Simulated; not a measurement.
**Be on a Zn site in ZnO, calculated**

All numbers are calculated (PBE, no spin polarisation, no spin-orbit coupling; PAW set soft_2, 420 eV, k-mesh 2×2×2 shifted by half a step), not measured.

The relaxed host crystal (Kohn–Sham gap 0.74 eV):

```
Zn O
1.0
     3.27939    0.00000    0.00000
    -1.63969    2.84003    0.00000
     0.00000    0.00000    5.29318
Zn O
2 2
Direct
  0.66667 0.33333 0.50060
  0.33333 0.66667 0.00060
  0.66667 0.33333 0.87971
  0.33333 0.66667 0.37971
```

Supercell of 64 atoms, rows of the matrix [[3,1,1],[-3,-1,1],[-1,-3,-1]] times the cell vectors; Be on a Zn site at (0.667, 0.333, 0.501) in fractions of the cell above. Atoms are relaxed at the host's cell.

Distances from the Be atom (Å), by shell of the perfect crystal:

| shell | perfect crystal | relaxed, charge 0 |
| --- | --- | --- |
| 4 O | 2.00 | 1.73 |
| 12 Zn | 3.27 (3.25 to 3.28) | 3.19 (3.16 to 3.21) |
| 1 O | 3.29 | 3.33 |

```
charge  gap of the cell on the mesh (eV)           carriers
     0                              1.70  none in the bands
```

On this mesh the host's own supercell has a gap of 1.66 eV.

Formation energy of the neutral defect: -1.98 eV, taking atoms from and to the elements' standard states (no corrections for gases), so it belongs to those chemical potentials alone.

A negative value doesn't mean that the atoms enter by themselves: with the elements as reservoirs, compounds of them would form first.

Caveats: semilocal functionals make gaps too small, which shifts levels too; small supercell, so energies and levels can be off by tenths of an eV; the atoms kept the symmetry of the start, so a distorted state could lie lower.

Cost: 4 of the runs behind this (inputs of 4 to 64 atoms) took 1.6 s to 4.3 min of wall time each, on 8 threads of Arm Neoverse V2. For example: PBE cell relaxation (4 atoms), 6.7 s; PBE single point (64 atoms), 50 s; PBE relaxation (64 atoms), 4.3 min. Launch command: `dft run input.yaml --threads 8 --pin off --max-ram 16384MiB --backend cpu --events-out ev --progress --plain --runs-dir out`. This isn't a like-for-like benchmark. The machines were shared, so the times are rough. The program was a development build.
